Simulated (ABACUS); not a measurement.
YSb under changes of volume

One of the cells (29.647 Å³/atom); the others are scaled copies at fixed shape and fractional positions:

```
Sb Y
1.0
     0.00000    3.09500    3.09500
     3.09500    0.00000    3.09500
     3.09500    3.09500    0.00000
Sb Y
1 1
Direct
  0.00000 0.00000 0.00000
  0.50000 0.50000 0.50000
```

```yaml
Program: ABACUS 3.10.1
Functional: PBE
Potentials_or_basis: PseudoDojo NC SR 0.4.1 PBE standard
Cutoff: 1361 eV
Density_cutoff: 5442 eV
Basis: DZP LCAO (the cutoffs set its grid)
k_mesh: 8 × 8 × 8
Occupations: fermi-dirac, width 0.05 eV
Spin: no spin polarisation
```

```tsv
volume (Å³/atom)	energy over the lowest point (meV/atom)	pressure (GPa)
27.868	31.89	5.2
28.461	15.76	3.6
29.054	5.41	2.1
29.647	0.30	0.7
30.240	0.00	-0.5
30.833	4.07	-1.6
31.426	?	?
```

Task: What does the run at 31.426 Å³/atom give?

Result: Energy over the lowest point 12.11 meV/atom; pressure -2.6 GPa.

Worked out: A Birch-Murnaghan fit of order 3 (a polynomial in V^(-2/3)) to the other rows has its minimum at 29.98 Å³/atom with B0 = V·E''(V) = 62 GPa and B' = 3.6. It gives 12.14 meV/atom at 31.426 Å³/atom, against the run's 12.11, and -dE/dV = -2.7 GPa, against -2.6.

Energies are extrapolated to zero smearing.

Caveats: the atomic orbitals were generated for these runs and aren't a published set; the basis of atomic orbitals isn't converged, which shifts pressures, moduli and gaps.

Time and hardware: 7 timed runs behind this (PBE equation of state; inputs of 2 atoms) needed 6.9 to 8.9 s of wall time each (median 8 s), on 4 MPI ranks of Intel Xeon at 2.6 GHz (Ice Lake). Launch command: `OMP_NUM_THREADS=1 mpirun -np 4 abacus > log`. The hosts were shared with other jobs.
